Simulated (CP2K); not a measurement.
# Mn (P6_3/mmc) in CP2K: further runs

The runs below take Mn through single point, with PBE.

Everything below comes from runs of CP2K 2026.2. Logs are shortened: lines on timing, memory, paths and dates and some standing lists are left out, and cuts for length are marked.

## 1. The crystal as given

Symmetry: P6_3/mmc, No. 194, hexagonal system. Conventional cell: a = 2.484 Å, b = 2.484 Å, c = 4.026 Å, α = 90.00°, β = 90.00°, γ = 120.00°. Around Mn (site symmetry -6m2) lie 12 Mn at 2.47 to 2.48 Å.

This isn't the form of Mn at room conditions, which is a 58-atom cubic cell.

## 2. Single point, PBE, collinear spin, ferrimagnetic start

mn_scf.inp

```
&GLOBAL
  PROJECT mn_scf
  RUN_TYPE ENERGY_FORCE
  PRINT_LEVEL LOW
&END GLOBAL
&FORCE_EVAL
  METHOD QS
  STRESS_TENSOR ANALYTICAL
  &DFT
    BASIS_SET_FILE_NAME BASIS_MOLOPT
    POTENTIAL_FILE_NAME GTH_POTENTIALS
    UKS T
    MULTIPLICITY 5
    &MGRID
      CUTOFF 500
      REL_CUTOFF 60
      NGRIDS 4
    &END MGRID
    &QS
      METHOD GPW
      EPS_DEFAULT 1.0E-10
    &END QS
    &KPOINTS
      SCHEME MONKHORST-PACK 9 9 5
      GAMMA_CENTERED T
      SYMMETRY T
      SYMMETRY_BACKEND SPGLIB
    &END KPOINTS
    &SCF
      SCF_GUESS ATOMIC
      EPS_SCF 1.0E-6
      MAX_SCF 150
      ADDED_MOS 26 30
      CHOLESKY OFF
      EPS_EIGVAL 1.0E-7
      &DIAGONALIZATION ON
        ALGORITHM STANDARD
      &END DIAGONALIZATION
      &MIXING ON
        METHOD PULAY_MIXING
        ALPHA 0.4
        BETA 1.5
        NBUFFER 6
      &END MIXING
      &SMEAR ON
        METHOD FERMI_DIRAC
        ELECTRONIC_TEMPERATURE [K] 580.226
      &END SMEAR
    &END SCF
    &XC
      &XC_FUNCTIONAL PBE
      &END XC_FUNCTIONAL
    &END XC
    &PRINT
      &KPOINTS ON
      &END KPOINTS
      &MULLIKEN ON
      &END MULLIKEN
      &MO ON
        ENERGIES T
        OCCUPATION_NUMBERS T
        &EACH
          QS_SCF 0
        &END EACH
        ADD_LAST NUMERIC
      &END MO
      &LOWDIN ON
      &END LOWDIN
      &HIRSHFELD ON
        SHAPE_FUNCTION DENSITY
      &END HIRSHFELD
    &END PRINT
  &END DFT
  &SUBSYS
    &CELL
      A 4.9672915410 0.0000000000 0.0000000000
      B -1.2418228853 2.1509003313 0.0000000000
      C 0.0000000000 0.0000000000 4.0261950000
      PERIODIC XYZ
    &END CELL
    &COORD
      Mn1 -0.0000000004 1.4339335543 1.0065487500
      Mn2 2.4836457701 1.4339335543 1.0065487500
      Mn1 1.2418228856 0.7169667770 3.0196462500
      Mn2 3.7254686556 0.7169667770 3.0196462500
    &END COORD
    &KIND Mn1
      ELEMENT Mn
      BASIS_SET DZVP-MOLOPT-SR-GTH-q15
      POTENTIAL GTH-PBE-q15
      MAGNETIZATION 4.0
    &END KIND
    &KIND Mn2
      ELEMENT Mn
      BASIS_SET DZVP-MOLOPT-SR-GTH-q15
      POTENTIAL GTH-PBE-q15
      MAGNETIZATION -2.0
    &END KIND
    &PRINT
      &ATOMIC_COORDINATES ON
      &END ATOMIC_COORDINATES
      &CELL ON
      &END CELL
      &SYMMETRY ON
      &END SYMMETRY
    &END PRINT
  &END SUBSYS
  &PRINT
    &FORCES ON
    &END FORCES
    &STRESS_TENSOR ON
    &END STRESS_TENSOR
  &END PRINT
&END FORCE_EVAL
```

Potentials or basis: GTH_POTENTIALS Mn GTH-PBE-q15; DZVP-MOLOPT-SR-GTH basis.

Launch:

```console
OMP_NUM_THREADS=1 cp2k.psmp -i mn_scf.inp -o mn_scf.out
```

mn_scf.out:

```text

 CP2K| version string:                                       CP2K version 2026.2
 CP2K| Input file name                                                mn_scf.inp

 GLOBAL| Force Environment number                                              1
 GLOBAL| Basis set file name                                        BASIS_MOLOPT
 GLOBAL| Potential file name                                      GTH_POTENTIALS
 GLOBAL| MM Potential file name                                     MM_POTENTIAL
 GLOBAL| Coordinate file name                                      __STD_INPUT__
 GLOBAL| Method name                                                        CP2K
 GLOBAL| Project name                                                     mn_scf
 GLOBAL| Run type                                                   ENERGY_FORCE
 GLOBAL| FFT library                                                       FFTW3
 GLOBAL| Diagonalization library                                       ScaLAPACK
 GLOBAL| Cholesky decomposition library                                ScaLAPACK
 GLOBAL| DGEMM library                                                      BLAS
 GLOBAL| Direct generalized diagonalization requested                          F
 GLOBAL| Matrix multiplication library                                 ScaLAPACK
 GLOBAL| Global print level                                                  LOW
 GLOBAL| Total number of message passing processes                             1
 GLOBAL| Number of threads for this process                                    1
 GLOBAL| CPU model name                                                  UNKNOWN

 CELL| Volume [angstrom^3]:                                            43.016467
 CELL| Vector a [angstrom]:       4.967     0.000     0.000   |a| =     4.967292
 CELL| Vector b [angstrom]:      -1.242     2.151     0.000   |b| =     2.483646
 CELL| Vector c [angstrom]:       0.000     0.000     4.026   |c| =     4.026195
 CELL| Angle (b,c), alpha [degree]:                                    90.000000
 CELL| Angle (a,c), beta  [degree]:                                    90.000000
 CELL| Angle (a,b), gamma [degree]:                                   120.000000
 CELL| Numerically orthorhombic:                                              NO
 CELL| Periodicity                                                           XYZ

 CELL_REF| Volume [angstrom^3]:                                        43.016467
 CELL_REF| Vector a [angstrom     4.967     0.000     0.000   |a| =     4.967292
 CELL_REF| Vector b [angstrom    -1.242     2.151     0.000   |b| =     2.483646
 CELL_REF| Vector c [angstrom     0.000     0.000     4.026   |c| =     4.026195
 CELL_REF| Angle (b,c), alpha [degree]:                                90.000000
 CELL_REF| Angle (a,c), beta  [degree]:                                90.000000
 CELL_REF| Angle (a,b), gamma [degree]:                               120.000000
 CELL_REF| Numerically orthorhombic:                                          NO
 CELL_REF| Periodicity                                                       XYZ
[... 9 lines left out ...]
 TOTAL NUMBERS AND MAXIMUM NUMBERS

  Total number of            - Atomic kinds:                                   2
                             - Atoms:                                          4
                             - Shell sets:                                     4
                             - Shells:                                        32
                             - Primitive Cartesian functions:                 24
                             - Cartesian basis functions:                    124
                             - Spherical basis functions:                    104

  Maximum angular momentum of- Orbital basis functions:                        3
                             - Local part of the GTH pseudopotential:          2
                             - Non-local part of the GTH pseudopotential:      3

 MODULE QUICKSTEP: ATOMIC COORDINATES IN ANGSTROM

   Atom Kind Element         X             Y             Z       Z(eff)     Mass
      1    1 Mn   25     -0.000000      1.433934      1.006549  15.0000  54.9380
      2    2 Mn   25      2.483646      1.433934      1.006549  15.0000  54.9380
      3    1 Mn   25      1.241823      0.716967      3.019646  15.0000  54.9380
      4    2 Mn   25      3.725469      0.716967      3.019646  15.0000  54.9380

 Crystal Symmetry Information
       International Symbol:                                                Pmmn
       Point Group Symbol:                                                   mmm
       Schoenflies Symbol:                                                D2h^13
       Number of Symmetry Operations:                                          8
[... 92 lines left out ...]
 Number of occupied orbitals:                                                 28
 Number of molecular orbitals:                                                58

 Number of orbital functions:                                                104
 Number of independent orbital functions:                                    104

 SCF WAVEFUNCTION OPTIMIZATION

  Step     Update method      Time    Convergence         Total energy    Change
  ------------------------------------------------------------------------------
     1 NoMix/Diag. 0.40E+00   10.4     0.84838825      -418.4936930084 -4.18E+02
     2 Pulay/Diag. 0.40E+00   12.0     0.12202604      -417.6562974303  8.37E-01
     3 Pulay/Diag. 0.40E+00   12.0     0.06893080      -416.6630093044  9.93E-01
     4 Pulay/Diag. 0.40E+00   12.0     0.07728705      -416.1240607814  5.39E-01
     5 Pulay/Diag. 0.40E+00   12.0     0.05892388      -417.0142544241 -8.90E-01
     6 Pulay/Diag. 0.40E+00   12.0     0.06071166      -417.2560132866 -2.42E-01
     7 Pulay/Diag. 0.40E+00   12.0     0.02015087      -417.7460774298 -4.90E-01
     8 Pulay/Diag. 0.40E+00   12.0     0.02887765      -417.8463658651 -1.00E-01
     9 Pulay/Diag. 0.40E+00   12.0     0.04524320      -417.8956624583 -4.93E-02
    10 Pulay/Diag. 0.40E+00   12.0     0.04115647      -418.6699004572 -7.74E-01
    11 Pulay/Diag. 0.40E+00   12.0     0.02973339      -418.6622213176  7.68E-03
[... 9 lines left out ...]
    21 Pulay/Diag. 0.40E+00   12.0     0.00121607      -416.4397638332  4.52E-03
    22 Pulay/Diag. 0.40E+00   12.0     0.00013583      -416.4324334166  7.33E-03
    23 Pulay/Diag. 0.40E+00   12.0     0.00002541      -416.4372581658 -4.82E-03
    24 Pulay/Diag. 0.40E+00   12.0     0.00004159      -416.4361012502  1.16E-03
    25 Pulay/Diag. 0.40E+00   12.0     0.00003815      -416.4366419909 -5.41E-04
    26 Pulay/Diag. 0.40E+00   12.0     0.00002830      -416.4365902110  5.18E-05
    27 Pulay/Diag. 0.40E+00   12.0     0.00002723      -416.4364985759  9.16E-05
    28 Pulay/Diag. 0.40E+00   12.3     0.00001780      -416.4365045086 -5.93E-06
    29 Pulay/Diag. 0.40E+00   12.3     0.00000175      -416.4365080295 -3.52E-06
    30 Pulay/Diag. 0.40E+00   12.4     0.00000028      -416.4364691016  3.89E-05

  *** SCF run converged in    30 steps ***

  Electronic density on regular grids:        -59.9999999704        0.0000000296
  Core density on regular grids:               59.9999999983       -0.0000000017
  Total charge density on r-space grids:        0.0000000279
  Total charge density g-space grids:           0.0000000279

  Overlap energy of the core charge distribution:               0.00000000000000
  Self energy of the core charge distribution:               -695.57619889449415
  Core Hamiltonian energy:                                    191.07799530458320
  Hartree energy:                                             134.32897427287779
  Exchange-correlation energy:                                -46.26569576325799
  Electronic entropic energy:                                  -0.00154402206469
  Fermi energy:                                                 0.56733810005104

  Total energy:                                              -416.43646910158094
  Total energy (extrapolated to T->0):                       -416.43569709054862

 MO| ALPHA EIGENVALUES AND OCCUPATION NUMBERS FOR K POINT 1
 MO|
 MO|  Index      Eigenvalue [a.u.]        Eigenvalue [eV]             Occupation
 MO|      1              -2.433804             -66.227176               1.000000
 MO|      2              -2.433062             -66.206979               1.000000
 MO|      3              -2.433061             -66.206957               1.000000
 MO|      4              -2.432683             -66.196664               1.000000
 MO|      5              -1.191994             -32.435811               1.000000
 MO|      6              -1.191457             -32.421183               1.000000
[... 882 lines left out ...]
 MO|     57               1.780308              48.444633               0.000000
 MO|     58               1.811061              49.281474               0.000000
 MO| Sum:                                                              30.123047
 MO| E(Fermi):            0.567338 a.u.         15.438055 eV

 [... the levels of further k-points ...]

  Integrated spin density:                                          0.0000003505
  Integrated absolute spin density:                                 0.0000304597

 !-----------------------------------------------------------------------------!
                     Mulliken Population Analysis

 #  Atom  Element  Kind  Atomic population (alpha,beta) Net charge  Spin moment
       1     Mn       1         7.499995     7.500005    -0.000000    -0.000011
       2     Mn       2         7.499998     7.500002    -0.000000    -0.000005
       3     Mn       1         7.500004     7.499996    -0.000000     0.000008
       4     Mn       2         7.500004     7.499996     0.000000     0.000009
 # Total charge and spin       30.000000    30.000000    -0.000000     0.000000

 !-----------------------------------------------------------------------------!

 !-----------------------------------------------------------------------------!
                           Hirshfeld Charges

  #Atom  Element  Kind  Ref Charge     Population       Spin moment  Net charge
      1       Mn     1      15.000    7.500   7.500           -0.000     -0.000
      2       Mn     2      15.000    7.500   7.500           -0.000     -0.000
      3       Mn     1      15.000    7.500   7.500            0.000     -0.000
      4       Mn     2      15.000    7.500   7.500            0.000      0.000

  Total Charge                                                           -0.000
 !-----------------------------------------------------------------------------!

 LOWDIN POPULATION ANALYSIS

 #  Atom  Element  Kind  Atomic population (alpha,beta) Net charge  Spin moment
       1     Mn       1         7.499995     7.500005    -0.000000    -0.000010
       2     Mn       2         7.499998     7.500002    -0.000000    -0.000004
       3     Mn       1         7.500003     7.499997    -0.000000     0.000007
       4     Mn       2         7.500004     7.499996     0.000000     0.000008
 # Total charge and spin       30.000000    30.000000    -0.000000     0.000000

 ENERGY| Total FORCE_EVAL ( QS ) energy [hartree]           -416.436490636026008

 FORCES| Atomic forces [hartree/bohr]
 FORCES|   Atom     x               y               z               |f|
 FORCES|      1 -1.04707270E-05 -5.98669276E-06  5.64227921E-09   1.20613700E-05
 FORCES|      2 -1.04637648E-05 -5.98273067E-06  5.65266314E-09   1.20533594E-05
 FORCES|      3  1.04681073E-05  5.98518912E-06 -5.64163854E-09   1.20583494E-05
 FORCES|      4  1.04664020E-05  5.98423388E-06 -5.65325540E-09   1.20563949E-05
 FORCES| Sum     1.74514092E-11 -4.40341990E-13  4.83985003E-14
 FORCES| Total atomic force                                       1.74570309E-11

 STRESS| Analytical stress tensor [bar]
 STRESS|                        x                   y                   z
 STRESS|      x       -2.62435343898E+04   4.59163024754E+02   1.35267488764E-02
 STRESS|      y        4.59163024754E+02  -2.67513451839E+04  -1.24038977813E-02
 STRESS|      z        1.35267488764E-02  -1.24038977813E-02  -4.07583686705E+04
 STRESS| 1/3 Trace                                            -3.12510827481E+04
 STRESS| Determinant                                          -2.86058133869E+13

 STRESS| Eigenvectors and eigenvalues of the analytical stress tensor [bar]
 STRESS|                        1                   2                   3
 STRESS| Eigenvalues  -4.07583686705E+04  -2.70221288700E+04  -2.59727507037E+04
 STRESS|      x          -0.000000960936     -0.507978388485      0.861369814210
 STRESS|      y           0.000000917049      0.861369814209      0.507978388485
 STRESS|      z           0.999999999999     -0.000001278053      0.000000361880
```

Run time: 6.5 min. Hardware: 1 thread of Arm Neoverse V2, shared host; peak memory 0.6 GiB.

What came out:

| Item | Value |
| --- | --- |
| Free energy | -11331.8132 eV |
| Pressure | -3.1 GPa |
| Net moment | 0.00 μB per cell |
| Absolute moment | 0.00 μB per cell |

Caveat: the starting moments collapsed, and a magnetic state may lie lower; the basis of atomic orbitals isn't converged, which shifts pressures, moduli and gaps.

## 3. Single point, PBE, collinear spin, zero start

mn_scf.inp, as its differences from that of step 2:

```diff
@@ -12,3 +12,3 @@
     UKS T
-    MULTIPLICITY 5
+    MULTIPLICITY 1
     &MGRID
@@ -32,3 +32,3 @@
       MAX_SCF 150
-      ADDED_MOS 26 30
+      ADDED_MOS 26 26
       CHOLESKY OFF
@@ -81,18 +81,10 @@
     &COORD
-      Mn1 -0.0000000004 1.4339335543 1.0065487500
-      Mn2 2.4836457701 1.4339335543 1.0065487500
-      Mn1 1.2418228856 0.7169667770 3.0196462500
-      Mn2 3.7254686556 0.7169667770 3.0196462500
+      Mn  -0.0000000004 1.4339335543 1.0065487500
+      Mn  2.4836457701 1.4339335543 1.0065487500
+      Mn  1.2418228856 0.7169667770 3.0196462500
+      Mn  3.7254686556 0.7169667770 3.0196462500
     &END COORD
-    &KIND Mn1
-      ELEMENT Mn
+    &KIND Mn
       BASIS_SET DZVP-MOLOPT-SR-GTH-q15
       POTENTIAL GTH-PBE-q15
-      MAGNETIZATION 4.0
-    &END KIND
-    &KIND Mn2
-      ELEMENT Mn
-      BASIS_SET DZVP-MOLOPT-SR-GTH-q15
-      POTENTIAL GTH-PBE-q15
-      MAGNETIZATION -2.0
     &END KIND
```

Potentials or basis: GTH_POTENTIALS Mn GTH-PBE-q15; DZVP-MOLOPT-SR-GTH basis.

Launch:

```console
OMP_NUM_THREADS=1 cp2k.psmp -i mn_scf.inp -o mn_scf.out
```

Run time: 2.9 min. Hardware: 1 thread of Arm Neoverse V2, shared host; peak memory 0.58 GiB.

Results (log left out):

- Free energy: -11331.8132 eV
- Pressure: -3.1 GPa
- Band gap on the k mesh: none (metal or under the smearing width)
- Net moment: 0.00 μB per cell
- Absolute moment: 0.00 μB per cell

Stress tensor (GPa, compression positive):
```
-2.62  0.05  0.00
 0.05 -2.68  0.00
 0.00  0.00 -4.08
```

Levels at points of the mesh, in eV from the Fermi level:
Spin up:
| k point | band 27 | band 28 | band 29 | band 30 | band 31 | band 32 | band 33 | band 34 |
| --- | --- | --- | --- | --- | --- | --- | --- | --- |
| (0.00, 0.00, 0.00) | -0.94 | -0.47 | -0.47 | -0.42 | 0.06 | 0.06 | 0.73 | 1.63 |
Spin down:
| k point | band 27 | band 28 | band 29 | band 30 | band 31 | band 32 | band 33 | band 34 |
| --- | --- | --- | --- | --- | --- | --- | --- | --- |
| (0.00, 0.00, 0.00) | -0.94 | -0.47 | -0.47 | -0.42 | 0.06 | 0.06 | 0.73 | 1.63 |

Caveat: the basis of atomic orbitals isn't converged, which shifts pressures, moduli and gaps.
